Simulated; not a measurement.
# EuO (Fm-3m): settings compared, part 2 of 2

Earlier steps stand in the parts before.

## Step 3: Single point, PBE, collinear spin, ferromagnetic start, 15.99 Å³/atom (volume scaled by 0.94)

The input, input.yaml:

```yaml
crystal:
  lattice:
    - [0.0, 2.5194464923, 2.5194464923]
    - [2.5194464923, 0.0, 2.5194464923]
    - [2.5194464923, 2.5194464923, 0.0]
  atoms:
    - { symbol: Eu, position: [0.0, 0.0, 0.0], spin: 7.0 }
    - { symbol: O, position: [0.5, 0.5, 0.5] }
hamiltonian:
  xc: pbe
  pseudopotentials: { kind: paw, accuracy: stringent }
magnetization:
  spin_polarized: true
kpoints:
  mp_grid: { grid: [9, 9, 9] }
scf:
  occupations: { method: fermi_dirac, width: 0.05 }
output:
  forces: true
  stress: true
  eigenvalues: true
```

Potentials or basis: SSSP precision PAW.

The run is started by

```bash
$ dft run input.yaml --threads 2 --pin off --max-ram 5120MiB --backend cpu --events-out ev --progress --plain --runs-dir out
```

Run time: 2.4 s. Hardware: 2 threads of AMD EPYC 9B45 (Zen 5), shared host; peak memory 0.71 GiB.

The run converged. Its results:

* Free energy: -9312.6142 eV
* Pressure: 1.4 GPa
* Band gap on the k mesh: none (metal or under the smearing width)
* Net moment: 6.92 μB per cell
* Absolute moment: 7.11 μB per cell
* Site moments: Eu +6.53; O -0.08 μB

Caveat: spin-orbit coupling is left out, which moves the levels of the heavy elements; a cell with one magnetic atom can't hold antiferromagnetic order, which such compounds often take; without U or exact exchange the f levels are misplaced, which can close gaps and shift moments and volumes.

## Step 4: Single point, PBE, collinear spin, ferromagnetic start, 16.33 Å³/atom (volume scaled by 0.96)

Edit input.yaml of step 3 so:

```diff
@@ -2,5 +2,5 @@
   lattice:
-    - [0.0, 2.5194464923, 2.5194464923]
-    - [2.5194464923, 0.0, 2.5194464923]
-    - [2.5194464923, 2.5194464923, 0.0]
+    - [0.0, 2.5371896578, 2.5371896578]
+    - [2.5371896578, 0.0, 2.5371896578]
+    - [2.5371896578, 2.5371896578, 0.0]
   atoms:
```

The run is started by

```bash
$ dft run input.yaml --threads 2 --pin off --max-ram 5120MiB --backend cpu --events-out ev --progress --plain --runs-dir out
```

Wall time 2.5 s (2 threads of AMD EPYC 9B45 (Zen 5), shared host); peak memory 0.72 GiB.

The run converged. Its results:

* Free energy: -9312.6157 eV
* Pressure: -0.7 GPa
* Band gap on the k mesh: none (metal or under the smearing width)
* Net moment: 6.94 μB per cell
* Absolute moment: 7.13 μB per cell
* Site moments: Eu +6.55; O -0.08 μB

Caveat: spin-orbit coupling is left out, which moves the levels of the heavy elements; a cell with one magnetic atom can't hold antiferromagnetic order, which such compounds often take; without U or exact exchange the f levels are misplaced, which can close gaps and shift moments and volumes.

## Step 5: Single point, PBE, collinear spin, ferromagnetic start, 16.67 Å³/atom (volume scaled by 0.98)

Edit input.yaml of step 4 so:

```diff
@@ -2,5 +2,5 @@
   lattice:
-    - [0.0, 2.5371896578, 2.5371896578]
-    - [2.5371896578, 0.0, 2.5371896578]
-    - [2.5371896578, 2.5371896578, 0.0]
+    - [0.0, 2.5546880705, 2.5546880705]
+    - [2.5546880705, 0.0, 2.5546880705]
+    - [2.5546880705, 2.5546880705, 0.0]
   atoms:
```

The run is started by

```bash
$ dft run input.yaml --threads 2 --pin off --max-ram 5120MiB --backend cpu --events-out ev --progress --plain --runs-dir out
```

Run time: 2.6 s. Hardware: 2 threads of AMD EPYC 9B45 (Zen 5), shared host; peak memory 0.73 GiB.

It converged, with:

| Property | Result |
| --- | --- |
| Free energy | -9312.6086 eV |
| Pressure | -2.6 GPa |
| Band gap on the k mesh | none (metal or under the smearing width) |
| Net moment | 6.95 μB per cell |
| Absolute moment | 7.15 μB per cell |
| Site moments | Eu +6.56; O -0.08 μB |

Caveat: spin-orbit coupling is left out, which moves the levels of the heavy elements; a cell with one magnetic atom can't hold antiferromagnetic order, which such compounds often take; without U or exact exchange the f levels are misplaced, which can close gaps and shift moments and volumes.

## Step 6: Single point, PBE, collinear spin, ferromagnetic start, 17.01 Å³/atom

Edit input.yaml of step 5 so:

```diff
@@ -2,5 +2,5 @@
   lattice:
-    - [0.0, 2.5546880705, 2.5546880705]
-    - [2.5546880705, 0.0, 2.5546880705]
-    - [2.5546880705, 2.5546880705, 0.0]
+    - [0.0, 2.57195, 2.57195]
+    - [2.57195, 0.0, 2.57195]
+    - [2.57195, 2.57195, 0.0]
   atoms:
```

Potentials or basis: SSSP precision PAW.

The run is started by

```bash
$ dft run input.yaml --threads 2 --pin off --max-ram 5120MiB --backend cpu --events-out ev --progress --plain --runs-dir out
```

Run time: 2.6 s. Hardware: 2 threads of AMD EPYC 9B45 (Zen 5), shared host; peak memory 0.72 GiB.

Results (log left out):

* Free energy: -9312.5940 eV
* Pressure: -4.3 GPa
* Band gap on the k mesh: none (metal or under the smearing width)
* Net moment: 6.96 μB per cell
* Absolute moment: 7.16 μB per cell
* Site moments: Eu +6.58; O -0.08 μB

Caveat: spin-orbit coupling is left out, which moves the levels of the heavy elements; a cell with one magnetic atom can't hold antiferromagnetic order, which such compounds often take; without U or exact exchange the f levels are misplaced, which can close gaps and shift moments and volumes.

## Step 7: Single point, PBE, collinear spin, ferromagnetic start, 17.35 Å³/atom (volume scaled by 1.02)

Edit input.yaml of step 6 so:

```diff
@@ -2,5 +2,5 @@
   lattice:
-    - [0.0, 2.57195, 2.57195]
-    - [2.57195, 0.0, 2.57195]
-    - [2.57195, 2.57195, 0.0]
+    - [0.0, 2.5889832779, 2.5889832779]
+    - [2.5889832779, 0.0, 2.5889832779]
+    - [2.5889832779, 2.5889832779, 0.0]
   atoms:
```

The run is started by

```bash
$ dft run input.yaml --threads 2 --pin off --max-ram 5120MiB --backend cpu --events-out ev --progress --plain --runs-dir out
```

Wall time 2.9 s (2 threads of AMD EPYC 9B45 (Zen 5), shared host); peak memory 0.78 GiB.

The run converged. Its results:

```
Free energy            : -9312.5727 eV
Pressure               : -5.7 GPa
Band gap on the k mesh : none (metal or under the smearing width)
Net moment             : 6.97 μB per cell
Absolute moment        : 7.17 μB per cell
Site moments           : Eu +6.59; O -0.08 μB
```

Caveat: spin-orbit coupling is left out, which moves the levels of the heavy elements; a cell with one magnetic atom can't hold antiferromagnetic order, which such compounds often take; without U or exact exchange the f levels are misplaced, which can close gaps and shift moments and volumes.

## Step 8: Single point, PBE, collinear spin, ferromagnetic start, 17.69 Å³/atom (volume scaled by 1.04)

Edit input.yaml of step 7 so:

```diff
@@ -2,5 +2,5 @@
   lattice:
-    - [0.0, 2.5889832779, 2.5889832779]
-    - [2.5889832779, 0.0, 2.5889832779]
-    - [2.5889832779, 2.5889832779, 0.0]
+    - [0.0, 2.6057953287, 2.6057953287]
+    - [2.6057953287, 0.0, 2.6057953287]
+    - [2.6057953287, 2.6057953287, 0.0]
   atoms:
```

The run is started by

```bash
$ dft run input.yaml --threads 2 --pin off --max-ram 5120MiB --backend cpu --events-out ev --progress --plain --runs-dir out
```

Wall time 2.8 s (2 threads of AMD EPYC 9B45 (Zen 5), shared host); peak memory 0.79 GiB.

Results (log left out):

- Free energy: -9312.5456 eV
- Pressure: -7.0 GPa
- Band gap on the k mesh: none (metal or under the smearing width)
- Net moment: 6.98 μB per cell
- Absolute moment: 7.18 μB per cell
- Site moments: Eu +6.61; O -0.08 μB

Caveat: spin-orbit coupling is left out, which moves the levels of the heavy elements; a cell with one magnetic atom can't hold antiferromagnetic order, which such compounds often take; without U or exact exchange the f levels are misplaced, which can close gaps and shift moments and volumes.

## Step 9: Single point, PBE, collinear spin, ferromagnetic start, 18.03 Å³/atom (volume scaled by 1.06)

Edit input.yaml of step 8 so:

```diff
@@ -2,5 +2,5 @@
   lattice:
-    - [0.0, 2.6057953287, 2.6057953287]
-    - [2.6057953287, 0.0, 2.6057953287]
-    - [2.6057953287, 2.6057953287, 0.0]
+    - [0.0, 2.6223931986, 2.6223931986]
+    - [2.6223931986, 0.0, 2.6223931986]
+    - [2.6223931986, 2.6223931986, 0.0]
   atoms:
```

Potentials or basis: SSSP precision PAW.

The run is started by

```bash
$ dft run input.yaml --threads 2 --pin off --max-ram 5120MiB --backend cpu --events-out ev --progress --plain --runs-dir out
```

Run time: 2.7 s. Hardware: 2 threads of AMD EPYC 9B45 (Zen 5), shared host; peak memory 0.79 GiB.

The run converged. Its results:

```
Free energy            : -9312.5133 eV
Pressure               : -8.2 GPa
Band gap on the k mesh : none (metal or under the smearing width)
Net moment             : 6.98 μB per cell
Absolute moment        : 7.18 μB per cell
Site moments           : Eu +6.62; O -0.08 μB
```

Caveat: spin-orbit coupling is left out, which moves the levels of the heavy elements; a cell with one magnetic atom can't hold antiferromagnetic order, which such compounds often take; without U or exact exchange the f levels are misplaced, which can close gaps and shift moments and volumes.

## Step 10: Equation of state, PBE, collinear spin, ferromagnetic start

Potentials or basis: SSSP precision PAW.

No new run: the results of the series are fitted here.

What came out:

- Equilibrium volume: 16.22 Å³/atom
- Bulk modulus: 100 GPa
- Pressure derivative of the bulk modulus: 4.9

Energy against volume, from the lowest point:
| volume (Å³/atom) | energy (meV/atom) |
| --- | --- |
| 15.992 | 0.74 |
| 16.333 | 0.00 |
| 16.673 | 3.52 |
| 17.013 | 10.82 |
| 17.354 | 21.46 |
| 17.694 | 35.03 |
| 18.034 | 51.20 |

Caveat: spin-orbit coupling is left out, which moves the levels of the heavy elements; without U or exact exchange the f levels are misplaced, which can close gaps and shift moments and volumes. The state reached can hang on the start; a lower one may exist.
